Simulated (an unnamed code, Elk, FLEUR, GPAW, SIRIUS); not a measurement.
Fitting the PBEsol energy curve of In

```cif
data_structure
_symmetry_space_group_name_H-M 'Im-3m'
_symmetry_Int_Tables_number 229
_cell_length_a 3.7651
_cell_length_b 3.7651
_cell_length_c 3.7651
_cell_angle_alpha 90.000
_cell_angle_beta 90.000
_cell_angle_gamma 90.000
_cell_volume 53.37
loop_
_atom_site_label
_atom_site_type_symbol
_atom_site_symmetry_multiplicity
_atom_site_Wyckoff_symbol
_atom_site_fract_x
_atom_site_fract_y
_atom_site_fract_z
_atom_site_occupancy
In1 In 2 a 0.00000 0.00000 0.00000 1
```

This isn't the form of In at room conditions, which is tetragonal.

The cell was scaled at fixed shape and fractions and run with FLEUR, all-electron, FLAPW; PBEsol, k mesh 10 × 10 × 10 on the cell of 1 atom, fermi-dirac occupations of 0.05 eV, no spin polarisation, no spin-orbit coupling. Energies are those that the program minimises, any entropy of the smearing included. For a metal such a mesh isn't converged to the digits shown.

```csv
V (Å³/atom),energy over the lowest row (meV/atom)
25.0848,2.46
25.6185,0.00
26.1522,0.52
26.6859,3.71
27.2197,?
27.7534,16.88
28.2871,26.37
```

Task: Fit the third-order Birch-Murnaghan form, give V0, B0 and B′, and predict the energy left open.

Result: With y = (V0/V)^(2/3), E = E0 + (9 V0 B0/16) [(y - 1)³ B′ + (y - 1)² (6 - 4y)]. Least squares through the rows shown give V0 = 25.7838 Å³/atom, E0 = -0.14 meV, B0 = 41.76 GPa (1 eV/Å³ = 160.218 GPa) and B′ = 4.76, with a largest miss of 0.01 meV. At V = 27.2197 the form with these constants gives 9.25 meV; the run gave 9.23 meV an atom. Other set-ups at this level, from all their volumes (Å³/atom, GPa): Elk, all-electron APW+lo, large basis: V0 25.774, B0 41.28; GPAW, PAW data sets generated for this functional: V0 25.601, B0 42.52; the unnamed code, all-electron LAPW, scalar-relativistic: V0 25.776, B0 41.82; SIRIUS, PseudoDojo 0.4.1 PBEsol standard (scalar relativistic): V0 25.796, B0 41.87.

Wall time of the runs, where recorded: PBEsol equation of state in the unnamed code, 14 s on one thread. They ran on various Arm Neoverse and Intel Xeon processors. The hosts were shared, and the unnamed code was a development build.
